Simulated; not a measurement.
# Ionic part of the dielectric constant of GaP at 5 GPa, mode by mode

The calculation used DFT PBEsol, scalar-relativistic, plane waves, PAW. Settings: 420 eV plane-wave cutoff, Γ-centred 12×12×6 mesh, fixed occupations. No spin polarisation. Phonons by linear response, acoustic sum rule imposed.

It takes space group P6_3mc (No. 186, hexagonal). The conventional cell has a = 3.765 Å, b = 3.765 Å, c = 6.215 Å, α = 90.00°, β = 90.00°, γ = 120.00°. Ga (site symmetry 3m) is surrounded by 4 P at 2.31 to 2.32 Å. P (site symmetry 3m) is surrounded by 4 Ga at 2.31 to 2.32 Å.

Other phases may be more stable at this pressure. The run warned that the force constants aren't converged on this k mesh, so the frequencies and all that is formed from them are rough.

The primitive cell has V = 76.27 Å³ and ε∞,yy = 9.989. Each polar mode adds Δε = (4.92064×10⁷/V)·S/ν² along y, with S its oscillator strength in e²/amu, ν in cm⁻¹ and V in Å³.

Problem. From these modes, find each Δε and ε0,yy.
```csv
ν (cm⁻¹),S_yy (e²/amu)
380.9,0.3392
```

Solution.
```csv
ν (cm⁻¹),Δε
380.9,1.51
```

The sum is 1.509, so ε0,yy = 11.50; the run's tensor has 11.50.

Problem. Where do the longitudinal modes lie for a wave vector along y?

Solution. At 409 cm⁻¹. The Lyddane–Sachs–Teller product Π(ν_LO/ν_TO)² = 1.15 matches ε0/ε∞ = 1.15.

This wurtzite form isn't the usual stable structure of the compound at low pressure.

Cost: 1 run of about 8.4 core-minutes, on Arm Neoverse V1 (shared hosts).